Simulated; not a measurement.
CuI:

```xyz
4
Lattice="4.0902 0.0000 0.0000 0.0000 4.0902 0.0000 0.0000 0.0000 6.5515" Properties=species:S:1:pos:R:3 pbc="T T T"
I     0.0000    2.0451    4.8680
I     2.0451    0.0000    1.6835
Cu    0.0000    0.0000    0.0000
Cu    2.0451    2.0451    0.0000
```

Measurements of this composition are mostly on another form, of space group No. 216.

```yaml
Program: an electronic-structure code
Task: single point
Functional: PBE
Potentials_or_basis: built-in PAW
Cutoff: "420 eV (not typed: the program's choice for these potentials)"
k_mesh: 7 × 7 × 4
Occupations: fermi-dirac, width 0.05 eV
Spin: no spin polarisation
```

On this cell: pressure 1.3 GPa; largest force 0.146 eV/Å; band gap on the k mesh 1.61 eV, direct.

The same run follows on a disturbed copy (atoms moved at random, drawn with an rms of 0.05 Å):

```xyz
4
Lattice="4.0902 0.0000 0.0000 0.0000 4.0902 0.0000 0.0000 0.0000 6.5515" Properties=species:S:1:pos:R:3 pbc="T T T"
I     0.0000    2.0652    4.9045
I     2.0843    0.0145    1.7204
Cu   -0.0117    0.0407    0.0174
Cu    2.0669    2.0240   -0.0190
```

Question: What does the disturbed cell give?

Answer: The energy moves by +2.7 meV/atom; pressure 1.4 GPa; largest force 0.317 eV/Å; band gap on the k mesh 1.61 eV, direct.

Forces in eV/Å, atoms in the order of the input:
```
I    0.104  0.068 -0.292
I   -0.122 -0.062  0.037
Cu   0.092 -0.043  0.075
Cu  -0.074  0.037  0.180
```

Stress tensor (GPa, compression positive):
```
 1.47 -0.01 -0.52
-0.01  1.13 -0.32
-0.52 -0.32  1.59
```

Caveats: odd divisions of the mesh miss points on the zone boundary, where band edges often lie, so the gap on the mesh can be too wide; spin-orbit coupling is left out, which moves the levels of the heavy elements; this functional lacks dispersion, which binds the layers, so the pressure and a relaxed spacing across them are unreliable (some runs).

Time and hardware: of two timed runs behind this (PBE single point; inputs of 4 atoms), the shorter took 8.5 s of wall time and the longer 30 s, on 2 threads of Arm Neoverse V1. Launch command: `dft run input.yaml --threads 2 --pin off --max-ram 5120MiB --backend cpu --events-out ev --progress --plain --runs-dir out`. The hosts were shared, and the program was a development build.
